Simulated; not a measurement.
# Response of Cu2Se to small distortions

```
CELL_PARAMETERS angstrom
0.00000 2.92000 2.92000
2.92000 0.00000 2.92000
2.92000 2.92000 0.00000
ATOMIC_POSITIONS crystal
Cu 0.75000 0.75000 0.75000
Cu 0.50000 0.50000 0.50000
Se 0.00000 0.00000 0.00000
```

Atoms are numbered in the order listed.

Conventional cell: a = 5.840 Å, b = 5.840 Å, c = 5.840 Å, α = 90.00°, β = 90.00°, γ = 90.00°. Cu (atom 1) is surrounded by 4 Cu at 2.53 Å and 4 Se at 2.53 Å. Cu (atom 2) is surrounded by 4 Cu at 2.53 Å. Se (atom 3) has 4 Cu at 2.53 Å as nearest neighbours.

The geometry is COD entry 9008064, unchecked; take it as a test cell. It is an old determination, and later ones may differ.

Level of theory: DFT, LDA, all-electron PAW with datasets made for the crystal, scalar-relativistic.

Settings: a Γ-centred 12×12×12 k mesh, Fermi–Dirac smearing of 0.05 eV, cutoff 300 eV (chosen by the program for this cell), no spin polarisation.

The unchanged cell is at -10.07 GPa.

In a metal, stresses and small energies carry noise from the k mesh.

x, y and z are the Cartesian axes of the cell as listed; fractional coordinates follow a strain, and an engineering shear is twice the off-diagonal strain component.

Problem. With this change (equal xy, yz and zx engineering shear strains of -2 %), what becomes of the energy and stress and forces?

Solution. Energy change +2 meV/atom; stress change (xx, yy, zz, yz, xz, xy) 0.11, 0.11, 0.11, 0.79, 0.79, 0.79 GPa, compression positive; change of the force on Cu2 (-0.057, -0.057, -0.057) eV/Å.

Problem. With this change (equal xy, yz and zx engineering shear strains of -1 %), what becomes of the energy and stress and forces?

Solution. Energy change under 1 meV/atom; stress change (xx, yy, zz, yz, xz, xy) 0.03, 0.03, 0.03, 0.38, 0.38, 0.38 GPa, compression positive; change of the force on Cu2 (-0.027, -0.027, -0.027) eV/Å.

Problem. With this change (equal xy, yz and zx engineering shear strains of +1 %), what becomes of the energy and stress and forces?

Solution. Energy change under 1 meV/atom; stress change (xx, yy, zz, yz, xz, xy) 0.03, 0.03, 0.03, -0.35, -0.35, -0.35 GPa, compression positive; change of the force on Cu2 (0.024, 0.024, 0.024) eV/Å.

With equal xy, yz and zx engineering shear strains of +2 %: energy change +2 meV/atom; stress change (xx, yy, zz, yz, xz, xy) 0.10, 0.10, 0.10, -0.68, -0.68, -0.68 GPa, compression positive; change of the force on Cu2 (0.047, 0.047, 0.047) eV/Å.

Run times: 5 timed runs behind this (inputs of 3 atoms) took 31 to 38 s of wall time each (median 34 s), on one thread of Arm Neoverse V2 or Intel Xeon 6975P-C (Granite Rapids). Launch command: `dft run input.yaml --threads 1 --pin off --max-ram 4096MiB --backend cpu --events-out ev --progress --plain --runs-dir out`. The hosts were shared, so the times are rough. The program was a development build.
